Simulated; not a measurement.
Input and command of a calculation (plane waves; scalar-relativistic PAW potentials unless the input names others):

```yaml
crystal:
  lattice:
    - [3.017482544, 0.0, 0.0]
    - [-1.508741272, 2.6132165386, 0.0]
    - [0.0, 0.0, 7.5746360022]
  atoms:
    - { symbol: Al, position: [-0.1108892982, -0.0811766003, 0.277951] }
    - { symbol: Al, position: [0.0, 0.0, 0.722049] }
    - { symbol: O, position: [0.3333333333, 0.6666666667, 0.199454] }
    - { symbol: O, position: [0.6666666667, 0.3333333333, 0.800546] }
    - { symbol: O, position: [0.0, 0.0, 0.5] }
basis:
  ecutwfc: 420
kpoints:
  mp_grid: { grid: [12, 12, 4] }
hamiltonian:
  xc: pbesol
scf:
  occupations: { method: gaussian, width: 0.05 }
  algorithm: density_mixing
  initial_density: { chi_scale: 0.1 }
output:
  forces: true
  eigenvalues: true
  stress: true
```

```bash
dft run input.yaml --threads 1 --pin off --max-ram 2560MiB --backend cpu --events-out ev --progress --plain --runs-dir out
```

Abridged log:
```
Basis set: ecut = 420 eV, 1165 PW (Γ), exchange–correlation on 48×48×108 points (8 copies of the dense FFT grid, shifted against one another)
Bands: 17, of which v1, the nominal top of the filled ones, is band 12 counted from 1 (11 counted from 0)
Symmetry: 1 space group operations
k-points: 292 of 576 (time reversal used)
SCF iter   1: F=—  HF=-2739.779956 eV  |F-HF|=—  |Δ(HF+E_count)|=         —  Δρ=1.16e-1  dr2=8.97e0  ethr=3.10e-3  ⟨swp⟩=6.0  Hψ=28483  notcnv=0
SCF iter   2: F=—  HF=-2737.144369 eV  |F-HF|=—  |Δ(HF+E_count)|=    2.64e0  Δρ=3.38e-2  dr2=4.39e-1  ethr=3.10e-3  ⟨swp⟩=3.0  Hψ=12722  notcnv=0  defer=292
SCF iter   3: F=—  HF=-2737.046349 eV  |F-HF|=—  |Δ(HF+E_count)|=   9.80e-2  Δρ=1.21e-2  dr2=5.89e-2  ethr=1.83e-3  ⟨swp⟩=2.0  Hψ=8452  notcnv=0  defer=292
SCF iter   4: F=—  HF=-2737.041130 eV  |F-HF|=—  |Δ(HF+E_count)|=   5.22e-3  Δρ=2.98e-3  dr2=5.08e-3  ethr=2.45e-4  ⟨swp⟩=2.8  Hψ=8571  notcnv=0  defer=292
SCF iter   5: F=—  HF=-2737.039812 eV  |F-HF|=—  |Δ(HF+E_count)|=   1.32e-3  Δρ=4.43e-4  dr2=8.68e-5  ethr=2.12e-5  ⟨swp⟩=2.0  Hψ=7363  notcnv=0
automatic band count: iteration 5 solves 16 bands in place of 17: the levels show a gap, and the empty bands left out lie too high to hold charge; the band table lists the bands solved (type scf.n_extra_bands for more)
SCF iter   6: F=—  HF=-2737.039916 eV  |F-HF|=—  |Δ(HF+E_count)|=   1.04e-4  Δρ=5.63e-5  dr2=1.24e-6  ethr=3.62e-7  ⟨swp⟩=2.7  Hψ=8058  notcnv=0
SCF iter   7: F=—  HF=-2737.039916 eV  |F-HF|=—  |Δ(HF+E_count)|=   6.19e-7  Δρ=1.39e-5  dr2=1.21e-7  ethr=4.17e-10  ⟨swp⟩=7.0  Hψ=26351  notcnv=0
SCF iter   8: F=-2737.039916 eV  HF=-2737.039916 eV  |F-HF|=7.86e-10  |Δ(HF+E_count)|=   1.21e-8  Δρ=5.24e-6  dr2=1.43e-8  ethr=4.17e-10  ⟨swp⟩=4.1  Hψ=15770  notcnv=0
SCF 1 converged in 8 iterations: F = -2737.039916 eV  dr2 = 1.43e-8
SCF converged after 8 iterations
Free energy (F): -2737.039916 eV
Harris-Foulkes:  -2737.039916 eV  (|F-HF|=7.86e-10)
Internal energy: -2737.039916 eV  (E = F + TS)
E sigma→0 (E₀):  -2737.039916 eV
Fermi energy:    5.940167 eV
--- Forces (eV/Å), atoms counted from 1 ---
  atom   1  Al     5.93225829     3.31605547     2.64357594
  atom   2  Al    -0.00219125    -0.00019130    -0.12867311
  atom   3  O     -5.88572165    -3.29224007    -1.66033881
  atom   4  O     -0.00754170    -0.00271539    -0.19287955
  atom   5  O     -0.03681664    -0.02091685    -0.66164258
--- Stress (GPa, compression-positive) ---
        9.292583       7.582521       9.035991
        7.582496      -1.793710       5.013530
        9.035976       5.013550      -2.940572
  P = ⅓ Tr σ = 1.5194 GPa (15.194 kbar)
```

Apart from outputs and empty bands, the input differs from a reference run on usual settings in scf.algorithm: not typed → "density_mixing"; scf.initial_density.chi_scale: not typed → 0.1. The reference, at the same geometry (not necessarily relaxed), gave pressure 1.52 GPa, largest force 7.293 eV/Å, gap on the mesh 2.12 eV. This run converged in 8 SCF iterations (reference: 7) with an energy at zero smearing within 0.01 meV/atom of the reference's, pressure 1.52 GPa, largest force 7.292 eV/Å, gap on the mesh 2.12 eV.

The run took 54 s on 1 thread of Intel(R) Xeon(R) Processor @ 2.50GHz (Skylake/Cascade Lake), on a shared host, peak memory 0.57 GiB.